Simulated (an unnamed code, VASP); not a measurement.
One calculation of Sr3SnO, two programs

```xyz
5
Lattice="5.1200 0.0000 0.0000 0.0000 5.1200 0.0000 0.0000 0.0000 5.1200" Properties=species:S:1:pos:R:3 pbc="T T T"
Sn    0.0000    0.0000    0.0000
Sr    2.5600    2.5600    0.0000
Sr    2.5600    0.0000    2.5600
Sr    0.0000    2.5600    2.5600
O     2.5600    2.5600    2.5600
```

Alike in both runs: task band structure; functional PBE; k mesh 5 × 5 × 5; occupations fermi-dirac, width 0.05 eV; no spin polarisation.

|  | VASP | unnamed code |
| --- | --- | --- |
| version | VASP 6.6.1 | unnamed code |
| potentials or method | VASP PAW PBE potentials, release 64 (Sn_d_GW, Sr_sv_GW, O_GW) | unnamed-code PAW |
| plane-wave cutoff (eV) | 550 | 420 |
| valence electrons in the cell | 50 | 50 |

```tsv
	VASP	unnamed code	unnamed code less VASP
gap on the k mesh at the Fermi level (eV)	none	none	-
pressure (GPa)	1.4	1.4	+0.02
```

A gap of «none» marks a metal or a gap that the smearing closes. The functional is the same, so the differences come from potentials, cutoffs and numerics.

Caveats: spin-orbit coupling is left out, which moves the levels of the heavy elements.

Run times:

|  | VASP | unnamed code |
| --- | --- | --- |
| wall time | not given | 12 s |
| run on | 1 core | 2 threads |
| processor | Intel Xeon Platinum 8259CL (Skylake/Cascade Lake) | Intel Xeon at 2.5 GHz (Skylake/Cascade Lake) |
| launch command | `mpirun -np 1 vasp_std > vasp.out` | `dft run input.yaml --threads 2 --pin off --max-ram 5632MiB --backend cpu --events-out ev --progress --plain --runs-dir out` |

Each run was timed once on a shared host, so it is rough. A run may also have computed things that aren't shown. The unnamed code was a development build. These times show the scale of the cost.
